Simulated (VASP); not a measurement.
Write the native input for VASP 6.6.1 that does the following.

- Task: relaxation of cell and atoms
- Functional: PBE
- Potentials or basis: VASP PAW PBE potentials, release 64 (Mg, Si, N)
- Cutoff: 600 eV
- k mesh: 6 × 4 × 6
- Occupations: gaussian, width 0.03 eV
- Spin: no spin polarisation
- Further INCAR settings: ALGO = Normal; EDIFF = 1e-06; IBRION = 2; EDIFFG = -0.01; NSW = 90; ISIF = 3

The structure of MgSiN2 lies in POSCAR:

```
MgSiN2
1.0
    5.2707800000      0.0000000000      0.0000000000
    0.0000000000      6.4691600000      0.0000000000
    0.0000000000      0.0000000000      4.9840100000
Mg Si N
4 4 8
Direct
    0.0844800000      0.6225500000      0.9866000000
    0.9155200000      0.3774500000      0.4866000000
    0.4155200000      0.1225500000      0.4866000000
    0.5844800000      0.8774500000      0.9866000000
    0.0693000000      0.1249000000      0.0000000000
    0.9307000000      0.8751000000      0.5000000000
    0.4307000000      0.6249000000      0.5000000000
    0.5693000000      0.3751000000      0.0000000000
    0.0485500000      0.0956200000      0.3472000000
    0.9514500000      0.9043800000      0.8472000000
    0.4514500000      0.5956200000      0.8472000000
    0.5485500000      0.4043800000      0.3472000000
    0.1085900000      0.6552700000      0.4102000000
    0.8914100000      0.3447300000      0.9102000000
    0.3914100000      0.1552700000      0.9102000000
    0.6085900000      0.8447300000      0.4102000000
```

These files were run (other wordings do the same):

INCAR

```
SYSTEM = MgSiN2
PREC = Accurate
ENCUT = 600
EDIFF = 1E-6
ISMEAR = 0
SIGMA = 0.03
LREAL = .False.
LASPH = .True.
NELM = 80
ALGO = Normal
ISIF = 3
LWAVE = .False.
LCHARG = .False.
GGA = PE
IBRION = 2
NSW = 90
EDIFFG = -0.01
LUSENCCL = .False.
```

KPOINTS

```
regular mesh
0
Gamma
  6 4 6
  0 0 0
```

Potentials or basis: VASP PAW PBE potentials, release 64 (Mg, Si, N).

The run is started by

```sh
$ cat potpaw_PBE.64/Mg/POTCAR potpaw_PBE.64/Si/POTCAR potpaw_PBE.64/N/POTCAR > POTCAR
$ mpirun -np 1 vasp_std > vasp.out
```

It gave:

The relaxed volume is 10.83 Å³/atom, the relaxed cell is a = 5.307 Å, b = 6.495 Å, c = 5.026 Å, α = 90.00°, β = 90.00°, γ = 90.00° and the space group after relaxing (to 0.05 Å) is Pna2_1 (No. 33). The energy gained by relaxing is 2.5 meV/atom, the ionic steps are 11 and the pressure after relaxing is 0.0 GPa. The largest force after relaxing is 0.009 eV/Å and the band gap on the k mesh is 4.00 eV, indirect (least direct gap 4.41 eV).

It took 38 min on 1 × NVIDIA H100 80GB with 1 thread of AMD EPYC 7R13 Processor (Zen 3), on a shared host, peak memory 1.5 GiB.
